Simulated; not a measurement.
**B$_{2}$W at several levels of theory**

One geometry, relaxed with PBE, and single points on it; plane waves with PAW potentials, scalar-relativistic unless the row names spin-orbit coupling. No spin polarisation. Meshes are on the primitive cell of 3 atoms. Gaps are the least over mesh and band path; pressure is positive in compression. Smearing is Gaussian, 0.10 eV.

```xyz
3
Lattice="3.0199 0.0000 0.0000 -1.5099 2.6153 0.0000 0.0000 0.0000 3.3659" Properties=species:S:1:pos:R:3 pbc="T T T"
B     0.0000    1.7435    1.6830
B     1.5099    0.8718    1.6830
W     0.0000    0.0000    0.0000
```

```tsv
level	cutoff (eV)	k mesh	gap (eV)	pressure (GPa)	rough cost with bands (core-min)
PBE	420	18×18×12	0	0.0	0.7
r2SCAN	500	18×18×12	0	-4.4	1.1
PBE with spin-orbit coupling	420	18×18×12	0	0.0	0.9
PBEsol	420	18×18×12	0	-6.7	0.7
```

Spin-orbit coupling is left out except in a row that names it, which matters for the bands of heavy elements.

Hardware used for the timed runs behind this: one thread of Arm Neoverse V1. The hosts were shared with other jobs. The program was a development build.
